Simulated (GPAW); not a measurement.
Input of a GPAW 26.7.0 run:

Contents of run.py:

```python
from ase.filters import FrechetCellFilter
from ase.io import read, write
from ase.optimize import BFGS
from gpaw import GPAW, PW

atoms = read('BeS.xyz')

calc = GPAW(mode=PW(800),
            xc='revPBE',
            kpts={'size': (9, 9, 9), 'gamma': True},
            occupations={'name': 'fermi-dirac', 'width': 0.05},
            nbands=11,
            convergence={'density': 1e-05, 'forces': 0.0001},
            maxiter=150,
            txt='gpaw.txt')
atoms.calc = calc
opt = BFGS(FrechetCellFilter(atoms), trajectory='relax.traj', logfile='-')
done = opt.run(fmax=0.02, steps=60)
calc.write('gs.gpw')
write('result.traj', atoms)
print('Converged:', done)
print('Cell:', atoms.cell.cellpar().round(4))
print('Volume:', round(atoms.get_volume(), 4))
print(atoms.get_scaled_positions().round(5))
```

BeS.xyz

```xyz
2
Lattice="0.0000000000 2.4250000000 2.4250000000 2.4250000000 0.0000000000 2.4250000000 2.4250000000 2.4250000000 0.0000000000" Properties=species:S:1:pos:R:3 pbc="T T T"
S      3.6375000000      3.6375000000      3.6375000000
Be     0.0000000000      0.0000000000      0.0000000000
```

Potentials or basis: the program's PAW data sets (release 1.2.1) made for this functional, pw.

Run with:

```sh
$ OMP_NUM_THREADS=1 python run.py
```

**Question.** Predict the band gap on the k mesh.

**Answer.** 3.37 eV, indirect (least direct gap 5.63 eV).

**Question.** Predict the relaxed volume.

**Answer.** 14.87 Å³/atom.

**Question.** What does it give for the space group after relaxing (to 0.05 Å)?

**Answer.** F-43m (No. 216).

**Question.** Predict the relaxed cell.

**Answer.** a = 3.478 Å, b = 3.478 Å, c = 3.478 Å, α = 60.00°, β = 60.00°, γ = 60.00°.

Final structure:
```
S Be
1.0
     0.00000    2.45911    2.45911
     2.45911    0.00000    2.45911
     2.45911    2.45911    0.00000
S Be
1 1
Direct
  0.75000 0.75000 0.75000
  0.00000 0.00000 0.00000
```

Caveat: the real-space grid changes only in steps as the cell moves; an odd mesh through Γ misses points on the zone boundary, where band edges often lie. Zero-point motion and thermal expansion aren't in these numbers.

The revPBE cell relaxation behind this (2 atoms in its input) took 37 s (wall time) on one thread of Arm Neoverse V1. The host was shared with other jobs.
